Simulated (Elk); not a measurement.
Crystal: GaP.

```
Ga P
1.0
     0.00000    2.72525    2.72525
     2.72525    0.00000    2.72525
     2.72525    2.72525    0.00000
Ga P
1 1
Direct
  0.00000 0.00000 0.00000
  0.75000 0.75000 0.75000
```

Base run:

* Program: Elk 11.2.3 (patched build)
* Functional: PBEsol
* Potentials or basis: APW+lo
* rgkmax: 8
* k mesh: 8 × 8 × 8
* Occupations: fermi-dirac, width 0.05 eV
* Spin: no spin polarisation

Its results: band gap on the k mesh 1.51 eV, indirect (least direct gap 1.74 eV).

Problem. After a change of settings the same cell gave: band gap on the k mesh 1.64 eV, indirect (least direct gap 1.82 eV). Which change was it?
A. functional from PBEsol to LDA; muffin-tin radii from P 1.99, Ga 2.17 bohr to P 2.04, Ga 2.22 bohr
B. functional from PBEsol to LDA
C. functional from PBEsol to PBE

Solution. C.

Not every run made on this cell is shown here.

Time and hardware: 4 timed runs behind this (inputs of 2 atoms) needed 11 to 53 s of wall time each, on 2 to 4 threads of various Arm Neoverse and Intel Xeon processors. The hosts were shared with other jobs, which can slow a run.
